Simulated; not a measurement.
Input of a run:

input.yaml

```yaml
crystal:
  lattice:
    - [0.0, 3.08, 3.08]
    - [3.08, 0.0, 3.08]
    - [3.08, 3.08, 0.0]
  atoms:
    - { symbol: Te, position: [0.5, 0.5, 0.5] }
    - { symbol: In, position: [0.0, 0.0, 0.0] }
kpoints:
  mp_grid: { grid: [8, 8, 8] }
scf:
  occupations: { method: gaussian, width: 0.02 }
hamiltonian:
  xc: pbe
  pseudopotentials: { kind: all_electron, lapw: { basis_error: 0.001 } }
output:
  forces: true
  stress: true
  eigenvalues: true
```

Potentials or basis: all-electron LAPW, scalar-relativistic.

The run is started by

```console
$ dft run input.yaml --threads 1 --pin off --max-ram 3072MiB --backend cpu --events-out ev --progress --plain --runs-dir out
```

Problem. Predict the pressure.

Solution. 3.0 GPa.

Problem. What does it give for the band gap on the k mesh?

Solution. None (metal or under the smearing width).

The run has no spin-orbit coupling, so splittings on Te are missing.

Cost: the PBE single point behind this (2 atoms in its input) took 8.6 s of wall time on one thread of Arm Neoverse V1, with a peak memory of 0.31 GiB. The host was shared, and the program was a development build.
